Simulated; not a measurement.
# TaW: equation of state with LDA

Crystal: TaW.

```
W Ta
1.0
     1.61413   -2.30703    0.00000
     1.61413    2.30703    0.00000
     0.00000    0.00000    4.52140
W Ta
1 1
Direct
  0.50000 0.50000 0.50000
  0.00000 0.00000 0.00000
```

The cell comes from a database or a generator and needn't be the stable form of this composition.

* Program: an electronic-structure code
* Task: equation of state
* Functional: LDA
* Potentials or basis: all-electron LAPW, scalar-relativistic
* Basis error allowed: 0.001 eV/atom
* k mesh: 10 × 10 × 6
* Occupations: fermi-dirac, width 0.05 eV
* Spin: no spin polarisation

The equilibrium volume is 16.15 Å³/atom. The bulk modulus at fixed shape and positions is 274 GPa and the pressure derivative of the bulk modulus is 4.0.

Energy against volume, from the lowest point:
```csv
volume (Å³/atom),energy (meV/atom)
15.827,5.84
16.163,0.00
16.500,6.09
16.837,22.97
17.174,49.59
17.510,84.96
17.847,128.21
```

All runs of the series together: 6.4 min on 1 thread of Intel(R) Xeon(R) Platinum 8375C CPU @ 2.90GHz (Ice Lake), with other jobs on the host.

Caveat: the cell was scaled at fixed shape and fractional positions, which overstates the stiffness of a crystal with free parameters, most of all of layers and chains. The run has no spin-orbit coupling, so splittings on Ta, W are missing.
